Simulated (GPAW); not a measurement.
Input of a GPAW 26.7.0 run:

run.py

```python
from ase.filters import FrechetCellFilter
from ase.io import read, write
from ase.optimize import LBFGS
from gpaw import GPAW, PW, setup_paths

setup_paths.insert(0, '.')

atoms = read('POSCAR')

calc = GPAW(mode=PW(600),
            xc='GGA_X_PBEINT+GGA_C_PBEINT',
            kpts={'size': (5, 5, 4), 'gamma': True},
            occupations={'name': 'fermi-dirac', 'width': 0.05},
            nbands=21,
            convergence={'density': 1e-06, 'energy': 1e-06, 'eigenstates': 1e-10},
            maxiter=150,
            txt='gpaw.txt')
atoms.calc = calc
opt = LBFGS(FrechetCellFilter(atoms), trajectory='relax.traj', logfile='-')
done = opt.run(fmax=0.02, steps=60)
calc.write('gs.gpw')
write('result.traj', atoms)
print('Converged:', done)
print('Cell:', atoms.cell.cellpar().round(4))
print('Volume:', round(atoms.get_volume(), 4))
print(atoms.get_scaled_positions().round(5))
```

The input POSCAR:

```
P
1.0
    1.6477431241     -5.4650377251      0.0000000000
    1.6477431241      5.4650377251      0.0000000000
    0.0000000000      0.0000000000      4.5436355900
P
4
Direct
    0.9041431300      0.0958568700      0.5888151700
    0.0958568700      0.9041431300      0.4111848300
    0.5958568700      0.4041431300      0.0888151700
    0.4041431300      0.5958568700      0.9111848300
```

Potentials or basis: PAW data sets generated in the run's folder for this functional, pw.

Run with:

```sh
$ gpaw-setup -f GGA_X_PBEINT+GGA_C_PBEINT P
$ OMP_NUM_THREADS=1 python run.py
```

Task: Predict the space group after relaxing (to 0.05 Å).

Result: Cmce (No. 64).

Task: What does it give for the relaxed volume?

Result: 17.54 Å³/atom.

Task: Predict the relaxed cell.

Result: a = 5.418 Å, b = 5.418 Å, c = 4.010 Å, α = 90.00°, β = 90.00°, γ = 143.43°.

Forces on the atoms (eV/Å):
```
P    0.000  0.000  0.003
P    0.000  0.000 -0.003
P    0.000  0.000  0.003
P    0.000  0.000 -0.003
```

Caveat: the k mesh is coarse (spacing up to 0.40 Å⁻¹), so the values aren't converged; the real-space grid changes only in steps as the cell moves; the program warned that so skewed a cell can give wrong results.

The PBEint cell relaxation behind this (4 atoms in its input) took 16 min (wall time) on one thread of Arm Neoverse V1. The host was shared with other jobs.
